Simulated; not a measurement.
## BeB2: the effect of functional

The system is BeB2.

```
B Be
1.0
     2.92969    0.00000    0.00000
    -1.46485    2.53719    0.00000
     0.00000    0.00000    2.87733
B Be
2 1
Direct
  0.66667 0.33333 0.50000
  0.33333 0.66667 0.50000
  0.00000 0.00000 0.00000
```

The cell comes from a database or a generator and needn't be the stable form of this composition.

Alike in all runs:

* Program: an electronic-structure code
* Potentials or basis: built-in PAW
* k mesh: 6 × 6 × 5
* Occupations: fermi-dirac, width 0.05 eV
* Spin: no spin polarisation

| functional | cutoff | pressure (GPa) |
| --- | --- | --- |
| LDA | 420 eV (not typed: the program's choice for these potentials) | ? |
| PBEsol | 420 eV (not typed: the program's choice for these potentials) | -2.7 |
| r2SCAN | 500 eV (not typed: the program's choice for these potentials) | -1.1 |
| HSE06 | 420 eV (not typed: the program's choice for these potentials) | -2.5 |
| PBE0 | 420 eV (not typed: the program's choice for these potentials) | -2.7 |
| r2SCAN0 | 500 eV (not typed: the program's choice for these potentials) | -2.7 |

What does the run with functional LDA give?

Pressure -7.8 GPa.

Caveats: all runs use coarse meshes; the PAW data sets come from PBE, with cores solved anew for the run's functional, which leaves a small shift of forces and pressure; the thresholds are loose for stress (some runs).

Wall time of the runs with 3 atoms in the input: PBEsol band structure, 0.56 s; LDA band structure, 0.68 s; r2SCAN band structure, 1.2 s; PBE0 single point, 4.4 s; r2SCAN0 single point, 6.4 s; HSE06 band structure, 39 s. They ran on 2 threads of Arm Neoverse V2. This isn't a like-for-like benchmark. The hosts were shared with other jobs. The program was a development build.
